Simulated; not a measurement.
The system is MnS.

```
Mn S
1.0
     0.00000    2.47346    2.47346
     2.47346    0.00000    2.47346
     2.47346    2.47346    0.00000
Mn S
1 1
Direct
  0.00000 0.00000 0.00000
  0.75000 0.75000 0.75000
```

The cell is a database's computed one.

```yaml
Program: an electronic-structure code
Task: relaxation of cell and atoms
Functional: r2SCAN
Dispersion: D3(BJ)-ATM
Potentials_or_basis: built-in PAW
Cutoff: "500 eV (not typed: the program's choice for these potentials)"
k_mesh: 9 × 9 × 9
Occupations: fermi-dirac, width 0.05 eV
Spin: collinear spin, ferromagnetic start
Starting_moments: "[4.0, 0.0] μB"
```

At the start: volume 15.13 Å³/atom.

Problem. Where does the relaxation end?

Solution. It ends after 7 steps and the volume is 22.23 Å³/atom (+46.9 %); space group F-43m (No. 216, to 0.05 Å); moment 5.00 μB per cell.

The path:
```tsv
step	energy change (eV)	largest force (eV/Å)	volume (Å³)
1	0.0000	0.0000	30.27
2	-0.7129	0.0000	34.72
3	-1.1720	0.0000	39.81
4	-1.2886	0.0000	45.45
5	-1.2934	0.0000	44.58
6	-1.2935	0.0000	44.46
7	-1.3015	0.0000	44.46
```

Final structure:
```
CELL_PARAMETERS angstrom
0.00000 2.81167 2.81167
2.81167 0.00000 2.81167
2.81167 2.81167 0.00000
ATOMIC_POSITIONS crystal
Mn 0.00000 0.00000 0.00000
S 0.75000 0.75000 0.75000
```

Caveat: the magnetic or orbital state may not be the lowest; the volume moved by over 15 %; the plane-wave basis is chosen anew once the cell has moved, so the energies of steps on either side of that aren't comparable; a cell with one magnetic atom can't hold antiferromagnetic order, which such compounds often take; the PAW data sets come from PBE, with cores solved anew for the run's functional, which leaves a small shift of forces and pressure.

Cost: the run behind this (2 atoms in its input) took 73 s on 2 threads of Intel Xeon Platinum 8259CL (Skylake/Cascade Lake), with a peak memory of 0.58 GiB. The command was `dft run input.yaml --threads 2 --pin off --max-ram 5632MiB --backend cpu --events-out ev --progress --plain --runs-dir out`. The host was shared with other jobs. The program was a development build.
